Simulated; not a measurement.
# SbPd: computed properties

These are results of an electronic-structure code, DFT PBE, scalar-relativistic, plane waves, PAW, not measurements.

Cutoff 420 eV; k points 12×12×8 on the computed 4-atom cell (Γ-centred); Gaussian smearing, width 0.10 eV; no spin polarisation.

The structure is relaxed at this level of theory with its symmetry kept. Whether it is the stable form of this composition wasn't checked.

```cif
data_structure
_symmetry_space_group_name_H-M 'P 1'
_symmetry_Int_Tables_number 1
_cell_length_a 4.1452
_cell_length_b 4.1452
_cell_length_c 5.6843
_cell_angle_alpha 90.000
_cell_angle_beta 90.000
_cell_angle_gamma 120.000
_cell_volume 84.59
loop_
_atom_site_label
_atom_site_type_symbol
_atom_site_fract_x
_atom_site_fract_y
_atom_site_fract_z
_atom_site_occupancy
Sb1 Sb 0.33333 0.66667 0.25000 1
Sb2 Sb 0.66667 0.33333 0.75000 1
Pd1 Pd 0.00000 0.00000 0.00000 1
Pd2 Pd 0.00000 0.00000 0.50000 1
```

(1) Formation energy from the elements' standard states (uncorrected)?

(2) Density of states at the Fermi level?

(3) Löwdin character within 0.5 eV of the Fermi level?

(4) Bulk modulus?

(5) Its pressure derivative?

(6) Bader charges (e)?

Spin-orbit coupling is left out, which matters for the bands of heavy elements.

Results:

(1) -0.425 eV/atom.

(2) 1.84 states/eV per cell.

(3) Sb 5p 56 %, Pd 4d 31 %, Sb 5s 8 %, unprojected 5 %.

(4) 104 GPa.

(5) 5.2.

(6) Sb (2 in the cell) 0.43, Pd (2 in the cell) -0.43.

Timing: 11 of the runs behind this took 4.8 s to 1.9 min of wall time each (median 68 s), on one thread of Arm Neoverse V1 or Intel Xeon at 2.5 GHz (Skylake/Cascade Lake), where recorded. Of these: PBE fixed-volume relaxation (7 runs), 58 s to 1.9 min each; PBE cell relaxation, 75 s; PBE single point, 76 s. Each time covers all that its run computed. Some hosts were shared, so the times are rough. The program was a development build.
